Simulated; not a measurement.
Cost of a DFT run on InHg7F16

```yaml
crystal:
  lattice:
    - [0.0, 5.556361844, 5.556361844]
    - [5.556361844, 0.0, 5.556361844]
    - [5.556361844, 5.556361844, 0.0]
  atoms:
    - { symbol: In, position: [0.0, 0.0, 0.0] }
    - { symbol: Hg, position: [0.0, 0.0, 0.5] }
    - { symbol: Hg, position: [0.0, 0.5, 0.0] }
    - { symbol: Hg, position: [0.0, 0.5, 0.5] }
    - { symbol: Hg, position: [0.5, 0.0, 0.0] }
    - { symbol: Hg, position: [0.5, 0.0, 0.5] }
    - { symbol: Hg, position: [0.5, 0.5, 0.0] }
    - { symbol: Hg, position: [0.5, 0.5, 0.5] }
    - { symbol: F, position: [0.375, 0.375, 0.375] }
    - { symbol: F, position: [0.375, 0.375, 0.875] }
    - { symbol: F, position: [0.375, 0.875, 0.375] }
    - { symbol: F, position: [0.375, 0.875, 0.875] }
    - { symbol: F, position: [0.875, 0.375, 0.375] }
    - { symbol: F, position: [0.875, 0.375, 0.875] }
    - { symbol: F, position: [0.875, 0.875, 0.375] }
    - { symbol: F, position: [0.875, 0.875, 0.875] }
    - { symbol: F, position: [0.125, 0.125, 0.125] }
    - { symbol: F, position: [0.125, 0.125, 0.625] }
    - { symbol: F, position: [0.125, 0.625, 0.125] }
    - { symbol: F, position: [0.125, 0.625, 0.625] }
    - { symbol: F, position: [0.625, 0.125, 0.125] }
    - { symbol: F, position: [0.625, 0.125, 0.625] }
    - { symbol: F, position: [0.625, 0.625, 0.125] }
    - { symbol: F, position: [0.625, 0.625, 0.625] }
total_charge: 1
kpoints:
  mp_grid: { grid: [3, 3, 3] }
scf:
  occupations: { method: fermi_dirac, width: 0.01 }
hamiltonian:
  xc: pbe
  pseudopotentials: { kind: paw }
output:
  forces: true
  stress: true
  populations: true
  efg:
    quadrupole_moments_barn: { In: 0.772, Hg: 0.387 }
    contact_densities: true
  write_density: true
  write_potential: true
  elf: true
  volumetric_format: npy
relax:
  f_tol: 0.03
  max_steps: 40
```

```sh
dft run input.yaml --threads 1 --pin off --max-ram 3072MiB --backend cpu --events-out ev --progress --plain --runs-dir out
```

It runs on 1 thread of AMD EPYC 9R14 (Zen 4) (x86_64; 2 cores open to the job, memory cap 3.0 GiB, no GPU), a shared host with a load of 0.7 a core.

**Question.** Estimate the wall time and the peak memory.

**Answer.** About 46 s of wall time (46 s of CPU time) and 0.83 GiB. The run holds 264 valence electrons in 159 bands, about 6735 plane waves a k-point and 4 irreducible k-points, and took 24 SCF iterations, over 4 ionic steps. Times on a shared host vary by tens of per cent.
